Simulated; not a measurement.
Rough cost of magnetic runs on ThCo (Cmcm), 2 threads of Arm Neoverse V1, on a shared host.

```
Th Co
1.0
     1.87000   -5.44000    0.00000
     1.87000    5.44000    0.00000
     0.00000    0.00000    4.16000
Th Co
2 2
Direct
  0.86400 0.13600 0.25000
  0.13600 0.86400 0.75000
  0.58400 0.41600 0.25000
  0.41600 0.58400 0.75000
```

```csv
run,"functional, mesh",k points solved,bands,iterations,wall time (s),peak memory (GiB)
LAPW: total moment held at 1 μB,"PBE, 8×8×7",84,74,17,210,1.5
PAW: no spin polarisation,"PBE, 8×8×7",84,35,7,12,0.51
LAPW: total moment held at 0.4 μB,"PBE, 8×8×7",84,74,17,200,1.5
PAW: total moment held at 0.2 μB,"PBE, 8×8×7",84,35,15,28,0.63
PAW: field of 1000 T on the spins,"PBE, 8×8×7",84,35,19,36,0.63
PAW: total moment held at 1.5 μB,"PBE, 8×8×7",84,36,14,29,0.64
PAW: total moment held at 1 μB,"PBE, 8×8×7",84,36,15,28,0.64
PAW: total moment held at 0.7 μB,"PBE, 8×8×7",84,36,14,34,0.65
PAW: total moment held at 2.8 μB,"PBE, 8×8×7",84,37,14,29,0.64
```

Roughly how much dearer is an iteration by LAPW than by PAW among the runs with the first row's mesh and spin treatment (collinear)?

About 6 times (medians of wall time over iterations; times from a shared host are rough).
